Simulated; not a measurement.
**How the vibrations of HgTe change with volume**

The calculation used an electronic-structure code, DFT PBE, scalar-relativistic, plane waves, PAW. Plane waves to 420 eV; Γ-centred k mesh 12×12×12; Fermi-Dirac smearing of 0.15 eV. No spin polarisation. Phonons by linear response, acoustic sum rule imposed.

Equilibrium structure at this level:
Space group F-43m (No. 216). a = 6.653 Å, b = 6.653 Å, c = 6.653 Å, α = 90.00°, β = 90.00°, γ = 90.00°
```json
{"atom": "Hg", "site": "4a", "symmetry": "-43m", "x": "0.0000", "y": "0.0000", "z": "0.0000"}
{"atom": "Te", "site": "4c", "symmetry": "-43m", "x": "0.2500", "y": "0.2500", "z": "0.2500"}
```

Without a gap, frequencies depend on the k mesh and the smearing, soft modes most. Spin–orbit coupling is left out, which can shift energies with elements as heavy as these.

Cells at 0.98 and 1.02 times the equilibrium volume were relaxed in shape and atoms as far as symmetry leaves them free; γ = −d ln ν / d ln V, modes matched by rank.

Question: Give the optical frequencies at Γ (cm⁻¹) at the three volumes and the mode Grüneisen parameters.

Answer:
| 0.98 V | V | 1.02 V | γ | degeneracy |
| --- | --- | --- | --- | --- |
| 101 | 96 | 92 | 2.50 | 3 |

Question: What pressures hold the two strained cells, and what bulk modulus follows?

Answer: 0.71 GPa at 0.98 V and -0.65 GPa at 1.02 V, so B = −dP/d ln V ≈ 34 GPa.

The bands only touch here, so at this level the crystal is a zero-gap semiconductor or semimetal, not an ordinary metal; spin–orbit coupling, left out, moves these levels but leaves zinc-blende mercury chalcogenides without a gap.

Wall time of the runs, where recorded: PBE single point (2 runs, 2 atoms), 6.7 to 9.1 s each on one thread of Intel Xeon Platinum 8488C (Sapphire Rapids); PBE cell relaxation (2 atoms), 57 s on one thread of Intel Xeon Platinum 8259CL (Skylake/Cascade Lake); PBE phonon run (3 runs), 57 to 61 s each on one thread of Intel Xeon Platinum 8488C (Sapphire Rapids). Each time covers all that its run computed. The hosts were shared with other jobs. The program was a development build.
